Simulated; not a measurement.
GaSe (space group R3m) relaxed with several functionals (plane waves to 420 eV, scalar-relativistic PAW, no spin-orbit coupling, symmetry kept). The database cell has 26.85 Å³/atom; its temperature or method isn't stated, so the comparison with it is no error of the functional. No moments.

```json
{"functional": "PBE+D3(BJ)", "conventional cell": "a = 3.772 Å, b = 3.772 Å, c = 23.806 Å, α = 90.00°, β = 90.00°, γ = 120.00°", "V (Å³/atom)": "24.45", "against the database cell (%)": "-8.9", "gap on mesh (eV)": "0.81", "largest moment (μB)": "0.00"}
{"functional": "PBEsol", "conventional cell": "a = 3.747 Å, b = 3.747 Å, c = 24.490 Å, α = 90.00°, β = 90.00°, γ = 120.00°", "V (Å³/atom)": "24.82", "against the database cell (%)": "-7.6", "gap on mesh (eV)": "1.02", "largest moment (μB)": "0.00"}
```

Run times: of two of the runs behind this (inputs of 4 atoms), the shorter needed 2 min of wall time and the longer 6.9 min, on one thread of Arm Neoverse V2 or Intel Xeon at 2.7 GHz. The hosts were shared with other jobs. The program was a development build.
